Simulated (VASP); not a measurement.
Crystal: Mg3Sb2.

```
Sb Mg
1.0
     4.58200    0.00000    0.00000
    -2.29100    3.96813    0.00000
     0.00000    0.00000    7.24400
Sb Mg
2 3
Direct
  0.66667 0.33333 0.76500
  0.33333 0.66667 0.23500
  0.00000 0.00000 0.00000
  0.66667 0.33333 0.37000
  0.33333 0.66667 0.63000
```

```yaml
Program: VASP 6.6.1
Task: relaxation of cell and atoms
Functional: PBE
Dispersion: D3
Potentials_or_basis: VASP PAW PBE potentials, release 64 (Sb, Mg)
Cutoff: 600 eV
k_mesh: 7 × 7 × 4
Occupations: fermi-dirac, width 0.05 eV
Spin: no spin polarisation
```

At the start: pressure -0.5 GPa; volume 26.34 Å³/atom.

Q: How do energy, volume and symmetry change on relaxing?

A: Over 9 steps the energy falls by 7.7 meV/atom and the volume is 25.81 Å³/atom (-2.0 %); space group P-3m1 (No. 164, to 0.05 Å).

The path:
| step | energy change (eV) | largest force (eV/Å) | pressure (GPa) | volume (Å³) |
| --- | --- | --- | --- | --- |
| 1 | 0.0000 | 0.4475 | -0.45 | 131.71 |
| 2 | -0.0223 | 0.3052 | -0.13 | 130.30 |
| 3 | -0.0309 | 0.1538 | 0.30 | 128.74 |
| 4 | -0.0366 | 0.0495 | -0.07 | 129.42 |
| 5 | -0.0373 | 0.0235 | -0.24 | 129.77 |
| 6 | -0.0383 | 0.0101 | 0.01 | 128.96 |
| 7 | -0.0383 | 0.0109 | 0.00 | 129.01 |
| 8 | -0.0383 | 0.0111 | 0.00 | 129.02 |
| 9 | -0.0383 | 0.0080 | -0.01 | 129.03 |

Final structure:
```xyz
5
Lattice="4.5477 0.0000 0.0000 -2.2739 3.9385 0.0000 0.0000 0.0000 7.2038" Properties=species:S:1:pos:R:3 pbc="T T T"
Sb    2.2739    1.3128    5.5826
Sb    0.0000    2.6256    1.6212
Mg    0.0000    0.0000    0.0000
Mg    2.2739    1.3128    2.6519
Mg    0.0000    2.6256    4.5519
```

The PBE+D3 cell relaxation behind this (5 atoms in its input) took 2.6 min of wall time on one MPI rank of AMD EPYC 9R45 (Zen 5). Command: `mpirun -np 1 vasp_std > vasp.out`. The host was shared with other jobs.
